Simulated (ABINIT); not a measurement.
# TaC (Fm-3m) in ABINIT: further runs

Aim: see how the results for TaC move with the level of theory and the settings. Levels: SOGGA, BP86+D3(BJ). Tasks: equation of state.

All numbers are computed with ABINIT 10.8.3 (patched build); they aren't measurements. Logs are shortened: lines on timing, memory, paths and dates and some standing lists are left out, and cuts for length are marked. The log counts tension as positive stress, the text compression.

**1. The crystal as given**

It takes space group Fm-3m (No. 225, cubic). The conventional cell has a = 4.446 Å, b = 4.446 Å, c = 4.446 Å, α = 90.00°, β = 90.00°, γ = 90.00°. Ta (site symmetry m-3m) has 6 C at 2.22 Å as nearest neighbours. C (site symmetry m-3m) has 6 Ta at 2.22 Å as nearest neighbours.

**2. Equation of state, SOGGA**

The input, run.abi:

```
# Datasets: one volume each
ndtset 7
getwfk -1
scalecart1 3*0.9795861087
scalecart2 3*0.9864848297
scalecart3 3*0.9932883884
scalecart4 3*1.0000000000
scalecart5 3*1.0066227096
scalecart6 3*1.0131594038
scalecart7 3*1.0196128224

# Pseudopotentials
pp_dirpath "./"
pseudos "Ta.GGA_PBE-JTH.xml, C.GGA_PBE-JTH.xml"

# Structure
acell 5.9409148474 5.9409148474 5.9409148474
rprim
     0.0000000000     0.7071067812     0.7071067812
     0.7071067812     0.0000000000     0.7071067812
     0.7071067812     0.7071067812     0.0000000000
ntypat 2
znucl 73 6
natom 2
typat 1 2
xred
     0.0000000000     0.0000000000     0.0000000000
     0.5000000000     0.5000000000     0.5000000000

# Plane-wave basis
ecut 19.0
pawecutdg 38.0

# k points
kptopt 1
ngkpt 10 10 10
nshiftk 1
shiftk 0.0 0.0 0.0

# Exchange and correlation
ixc -150130

# Bands and occupations
nband 13
occopt 3
tsmear 0.05 eV

# SCF cycle
nstep 100
tolvrs 1.0e-9

# Output
iomode 3
prtwf 1
prtden 0
prteig 0
prtebands 0
```

Potentials or basis: JTH PAW PBE v2.0.

Command:

```bash
> abinit run.abi > log 2>&1
```

run.abo:

```text
.Version 10.8.3 of ABINIT
 DATASET    1 : space group Fm -3 m (#225); Bravais cF (face-center cubic)
================================================================================
 Values of the parameters that define the memory need for DATASET  1.
     intxc =       0    ionmov =       0      iscf =      17    lmnmax =      18
     lnmax =       6     mgfft =      24  mpssoang =       3    mqgrid =    3001
     natom =       2  nloc_mem =       2    nspden =       1   nspinor =       1
    nsppol =       1      nsym =      48    n1xccc =       1    ntypat =       2
    occopt =       3   xclevel =       2
       mpw =         564          nfft =       13824          nkpt =          47
 PAW method is used; the additional fine FFT grid is defined by:
   mgfftf=        36    nfftf =     46656
================================================================================
================================================================================
[... 71 lines left out ...]
 DATASET    7 : space group Fm -3 m (#225); Bravais cF (face-center cubic)
================================================================================
 Values of the parameters that define the memory need for DATASET  7.
     intxc =       0    ionmov =       0      iscf =      17    lmnmax =      18
     lnmax =       6     mgfft =      24  mpssoang =       3    mqgrid =    3001
     natom =       2  nloc_mem =       2    nspden =       1   nspinor =       1
    nsppol =       1      nsym =      48    n1xccc =       1    ntypat =       2
    occopt =       3   xclevel =       2
       mpw =         635          nfft =       13824          nkpt =          47
 PAW method is used; the additional fine FFT grid is defined by:
   mgfftf=        36    nfftf =     46656
================================================================================
================================================================================

--------------------------------------------------------------------------------
------------- Echo of variables that govern the present computation ------------
--------------------------------------------------------------------------------
 -outvars: echo values of preprocessed input variables --------
            acell      5.9409148474E+00  5.9409148474E+00  5.9409148474E+00 Bohr
              amu      1.80947900E+02  1.20110000E+01
             ecut      1.90000000E+01 Hartree
           getwfk          -1
              ixc     -150130
           jdtset        1    2    3    4    5    6    7
         kptrlatt       10    0    0      0   10    0      0    0   10
          kptrlen1     5.81963766E+01
          kptrlen2     5.86062237E+01
          kptrlen3     5.90104173E+01
          kptrlen4     5.94091485E+01
          kptrlen5     5.98025980E+01
          kptrlen6     6.01909374E+01
          kptrlen7     6.05743296E+01
            natom           2
            nband          13
           ndtset           7
            ngfft          24      24      24
          ngfftdg          36      36      36
             nkpt          47
            nstep         100
             nsym          48
           ntypat           2
           occopt           3
        pawecutdg      3.80000000E+01 Hartree
         pawxcdev           0
           prtden           0
        prtebands           0
           prteig           0
            rprim1     0.0000000000E+00  6.9267198023E-01  6.9267198023E-01
                       6.9267198023E-01  0.0000000000E+00  6.9267198023E-01
                       6.9267198023E-01  6.9267198023E-01  0.0000000000E+00
            rprim2     0.0000000000E+00  6.9755011263E-01  6.9755011263E-01
                       6.9755011263E-01  0.0000000000E+00  6.9755011263E-01
                       6.9755011263E-01  6.9755011263E-01  0.0000000000E+00
            rprim3     0.0000000000E+00  7.0236095512E-01  7.0236095512E-01
                       7.0236095512E-01  0.0000000000E+00  7.0236095512E-01
                       7.0236095512E-01  7.0236095512E-01  0.0000000000E+00
            rprim4     0.0000000000E+00  7.0710678120E-01  7.0710678120E-01
                       7.0710678120E-01  0.0000000000E+00  7.0710678120E-01
                       7.0710678120E-01  7.0710678120E-01  0.0000000000E+00
            rprim5     0.0000000000E+00  7.1178974407E-01  7.1178974407E-01
                       7.1178974407E-01  0.0000000000E+00  7.1178974407E-01
                       7.1178974407E-01  7.1178974407E-01  0.0000000000E+00
            rprim6     0.0000000000E+00  7.1641188486E-01  7.1641188486E-01
                       7.1641188486E-01  0.0000000000E+00  7.1641188486E-01
                       7.1641188486E-01  7.1641188486E-01  0.0000000000E+00
            rprim7     0.0000000000E+00  7.2097514092E-01  7.2097514092E-01
                       7.2097514092E-01  0.0000000000E+00  7.2097514092E-01
                       7.2097514092E-01  7.2097514092E-01  0.0000000000E+00
          spgroup         225
           tolvrs      1.00000000E-09
           tsmear      1.83746611E-03 Hartree
            typat      1  2
           useylm           1
           xangst1     0.0000000000E+00  0.0000000000E+00  0.0000000000E+00
                       2.1776199182E+00  2.1776199182E+00  2.1776199182E+00
           xangst2     0.0000000000E+00  0.0000000000E+00  0.0000000000E+00
                       2.1929557750E+00  2.1929557750E+00  2.1929557750E+00
           xangst3     0.0000000000E+00  0.0000000000E+00  0.0000000000E+00
                       2.2080800860E+00  2.2080800860E+00  2.2080800860E+00
           xangst4     0.0000000000E+00  0.0000000000E+00  0.0000000000E+00
                       2.2229999985E+00  2.2229999985E+00  2.2229999985E+00
           xangst5     0.0000000000E+00  0.0000000000E+00  0.0000000000E+00
                       2.2377222820E+00  2.2377222820E+00  2.2377222820E+00
           xangst6     0.0000000000E+00  0.0000000000E+00  0.0000000000E+00
                       2.2522533532E+00  2.2522533532E+00  2.2522533532E+00
           xangst7     0.0000000000E+00  0.0000000000E+00  0.0000000000E+00
                       2.2665993027E+00  2.2665993027E+00  2.2665993027E+00
            xcart1     0.0000000000E+00  0.0000000000E+00  0.0000000000E+00
                       4.1151052517E+00  4.1151052517E+00  4.1151052517E+00
            xcart2     0.0000000000E+00  0.0000000000E+00  0.0000000000E+00
                       4.1440858209E+00  4.1440858209E+00  4.1440858209E+00
            xcart3     0.0000000000E+00  0.0000000000E+00  0.0000000000E+00
                       4.1726666265E+00  4.1726666265E+00  4.1726666265E+00
            xcart4     0.0000000000E+00  0.0000000000E+00  0.0000000000E+00
                       4.2008611751E+00  4.2008611751E+00  4.2008611751E+00
            xcart5     0.0000000000E+00  0.0000000000E+00  0.0000000000E+00
                       4.2286822588E+00  4.2286822588E+00  4.2286822588E+00
            xcart6     0.0000000000E+00  0.0000000000E+00  0.0000000000E+00
                       4.2561420036E+00  4.2561420036E+00  4.2561420036E+00
            xcart7     0.0000000000E+00  0.0000000000E+00  0.0000000000E+00
                       4.2832519193E+00  4.2832519193E+00  4.2832519193E+00
             xred      0.0000000000E+00  0.0000000000E+00  0.0000000000E+00
                       5.0000000000E-01  5.0000000000E-01  5.0000000000E-01
            znucl       73.00000    6.00000

================================================================================

 chkinp: Checking input parameters for consistency, jdtset=   1.

 chkinp: Checking input parameters for consistency, jdtset=   2.
[... 36 lines left out ...]
 getcut: wavevector=  0.0000  0.0000  0.0000  ngfft=  36  36  36
         ecut(hartree)=     38.000   => boxcut(ratio)=   2.22920

 getcut : COMMENT -
  Note that boxcut > 2.2 ; recall that boxcut=Gcut(box)/Gcut(sphere) = 2
  is sufficient for exact treatment of convolution.
  Such a large boxcut is a waste : you could raise ecut
  e.g. ecut=   47.208790 Hartrees makes boxcut=2

--- Pseudopotential description ------------------------------------------------
- pspini: atom type   1  psp file is ./Ta.GGA_PBE-JTH.xml
 Pseudopotential format is: paw10
 basis_size (lnmax)=  6 (lmn_size= 18), orbitals=   0   0   1   1   2   2
 Spheres core radius: rc_sph= 2.41973345
 Shapefunction is SIN type: shapef(r)=[sin(pi*r/rshp)/(pi*r/rshp)]**2
 Radius for shape functions =  2.11065461
 Compensation charge density is not taken into account in XC energy/potential

- pspini: atom type   2  psp file is ./C.GGA_PBE-JTH.xml
 Pseudopotential format is: paw10
 basis_size (lnmax)=  4 (lmn_size=  8), orbitals=   0   0   1   1
 Spheres core radius: rc_sph= 1.50736703
 Shapefunction is SIN type: shapef(r)=[sin(pi*r/rshp)/(pi*r/rshp)]**2
 Radius for shape functions =  1.30052589
 Compensation charge density is not taken into account in XC energy/potential

   1.38181789E+03                                ecore*ucvol(ha*bohr**3)
--------------------------------------------------------------------------------

[... 178 lines left out ...]
 getcut: wavevector=  0.0000  0.0000  0.0000  ngfft=  36  36  36
         ecut(hartree)=     38.000   => boxcut(ratio)=   2.21361

 getcut : COMMENT -
  Note that boxcut > 2.2 ; recall that boxcut=Gcut(box)/Gcut(sphere) = 2
  is sufficient for exact treatment of convolution.
  Such a large boxcut is a waste : you could raise ecut
  e.g. ecut=   46.550814 Hartrees makes boxcut=2

--------------------------------------------------------------------------------

-inwffil : will read wavefunctions from disk file runo_DS1_WFK.nc

================================================================================
[... 1025 lines left out ...]
-Cartesian components of stress tensor (GPa)         [Pressure= -2.0665E+01 GPa]
- sigma(1 1)=  2.06654479E+01  sigma(3 2)=  0.00000000E+00
- sigma(2 2)=  2.06654479E+01  sigma(3 1)=  0.00000000E+00
- sigma(3 3)=  2.06654479E+01  sigma(2 1)=  0.00000000E+00

== END DATASET(S) ==============================================================
================================================================================

 -outvars: echo values of variables after computation  --------
            acell      5.9409148474E+00  5.9409148474E+00  5.9409148474E+00 Bohr
           etotal1    -6.4738376339E+01
           etotal2    -6.4740023753E+01
           etotal3    -6.4740834545E+01
           etotal4    -6.4740884785E+01
           etotal5    -6.4740249405E+01
           etotal6    -6.4739000319E+01
           etotal7    -6.4737209319E+01
            fcart1    -0.0000000000E+00 -0.0000000000E+00 -0.0000000000E+00
                      -0.0000000000E+00 -0.0000000000E+00 -0.0000000000E+00
            fcart2    -0.0000000000E+00 -0.0000000000E+00 -0.0000000000E+00
                      -0.0000000000E+00 -0.0000000000E+00 -0.0000000000E+00
            fcart3    -0.0000000000E+00 -0.0000000000E+00 -0.0000000000E+00
                      -0.0000000000E+00 -0.0000000000E+00 -0.0000000000E+00
            fcart4    -0.0000000000E+00 -0.0000000000E+00 -0.0000000000E+00
                      -0.0000000000E+00 -0.0000000000E+00 -0.0000000000E+00
            fcart5    -0.0000000000E+00 -0.0000000000E+00 -0.0000000000E+00
                      -0.0000000000E+00 -0.0000000000E+00 -0.0000000000E+00
[... 38 lines left out ...]
                       0.0000000000E+00  0.0000000000E+00  0.0000000000E+00
           xangst1     0.0000000000E+00  0.0000000000E+00  0.0000000000E+00
                       2.1776199182E+00  2.1776199182E+00  2.1776199182E+00
           xangst2     0.0000000000E+00  0.0000000000E+00  0.0000000000E+00
                       2.1929557750E+00  2.1929557750E+00  2.1929557750E+00
           xangst3     0.0000000000E+00  0.0000000000E+00  0.0000000000E+00
                       2.2080800860E+00  2.2080800860E+00  2.2080800860E+00
           xangst4     0.0000000000E+00  0.0000000000E+00  0.0000000000E+00
                       2.2229999985E+00  2.2229999985E+00  2.2229999985E+00
           xangst5     0.0000000000E+00  0.0000000000E+00  0.0000000000E+00
                       2.2377222820E+00  2.2377222820E+00  2.2377222820E+00
           xangst6     0.0000000000E+00  0.0000000000E+00  0.0000000000E+00
                       2.2522533532E+00  2.2522533532E+00  2.2522533532E+00
           xangst7     0.0000000000E+00  0.0000000000E+00  0.0000000000E+00
                       2.2665993027E+00  2.2665993027E+00  2.2665993027E+00
             xred      0.0000000000E+00  0.0000000000E+00  0.0000000000E+00
                       5.0000000000E-01  5.0000000000E-01  5.0000000000E-01
 Calculation completed.
```

Run time: 84 s. Hardware: 1 thread of Arm Neoverse V2, shared host; peak memory 0.14 GiB.

What came out:

| Item | Value |
| --- | --- |
| Equilibrium volume | 10.89 Å³/atom |
| Bulk modulus | 351 GPa |
| Pressure derivative of the bulk modulus | 4.3 |

Energy against volume, from the lowest point:
```
volume (Å³/atom)  energy (meV/atom)
          10.326              34.13
          10.546              11.71
          10.766               0.68
          10.985               0.00
          11.205               8.64
          11.425              25.64
          11.645              50.01
```

Caveat: pressures at fixed basis lie under the slope of the energies; the PAW data sets were made with another functional, which shifts forces and pressure a little. The run has no spin-orbit coupling, so splittings on Ta are missing.

**3. Equation of state, BP86+D3(BJ)**

Edit run.abi of step 2 so:

```diff
@@ -16,3 +16,3 @@
 # Structure
-acell 5.9409148474 5.9409148474 5.9409148474
+acell 3.1437967492 3.1437967492 3.1437967492 Angstrom
 rprim
@@ -40,3 +40,4 @@
 # Exchange and correlation
-ixc -150130
+ixc -106132
+vdw_xc 7
 
@@ -45,3 +46,3 @@
 occopt 3
-tsmear 0.05 eV
+tsmear 0.00183747
```

Potentials or basis: JTH PAW PBE v2.0.

Command:

```bash
> abinit run.abi > log 2>&1
```

Run time: 66 s. Hardware: 1 thread of Arm Neoverse V2, shared host; peak memory 0.14 GiB.

The run converged. Its results:

```yaml
Equilibrium_volume: 10.69 Å³/atom
Bulk_modulus: 358 GPa
Pressure_derivative_of_the_bulk_modulus: 4.3
```

Energy against volume, from the lowest point:
```
volume (Å³/atom)  energy (meV/atom)
          10.326              14.10
          10.546               1.62
          10.766               0.00
          10.985               8.19
          11.205              25.01
          11.425              49.67
          11.645              81.48
```

Caveat: pressures at fixed basis lie under the slope of the energies; the PAW data sets were made with another functional, which shifts forces and pressure a little. Spin-orbit coupling is left out, which matters for the levels of Ta.
